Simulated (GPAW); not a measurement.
Runs of GPAW 26.7.0 on BaTiO3. Symmetry: R3m, No. 160, trigonal system. Conventional cell: a = 5.655 Å, b = 5.655 Å, c = 6.955 Å, α = 90.00°, β = 90.00°, γ = 120.00°. Ba (site symmetry 3m) has 12 O at 2.79 to 2.89 Å as nearest neighbours. Ti (site symmetry 3m) has 6 O at 1.87 to 2.14 Å as nearest neighbours. Around O (site symmetry m) lie 2 Ti at 1.87 to 2.14 Å. 

| cell | target pressure | gap on the mesh (eV) | pressure (GPa) | largest force (eV/Å) |
| --- | --- | --- | --- | --- |
| relaxed to 10 GPa | 10 GPa | 1.98 | 10.0 | 0.02 |
| relaxed to 5 GPa | 5 GPa | (a) | 4.9 | 0.02 |
| relaxed to 2 GPa | 2 GPa | 2.23 | 2.1 | 0.01 |
| relaxed | - | 2.29 | -0.2 | 0.02 |
| relaxed to 20 GPa | 20 GPa | (b) | 20.0 | 0.02 |
| relaxed to 30 GPa | 30 GPa | 1.93 | 30.1 | 0.02 |

Alike in all rows: task relaxation of cell and atoms; level PBEsol; potentials or basis PAW data sets generated in the run's folder for this functional, pw; no spin polarisation; k mesh 4 × 4 × 4; cutoff (eV) 800; smearing fermi-dirac 0.05 eV.

Question: Fill in the values left out.

Answer: (a) 2.11; (b) 1.92.

Caveats: the real-space grid changes only in steps as the cell moves; spin-orbit coupling is left out, which moves the levels of the heavy elements.

A k mesh can miss the band edges, and the runs leave out spin-orbit coupling on Ba.

Runs at the PBE level aren't shown here.

Timing: 6 timed runs behind this (PBEsol cell relaxation; inputs of 5 atoms) needed 2.5 to 6.4 min of wall time each (median 4.5 min), on one thread of Arm Neoverse V1. The hosts were shared with other jobs, which can slow a run.
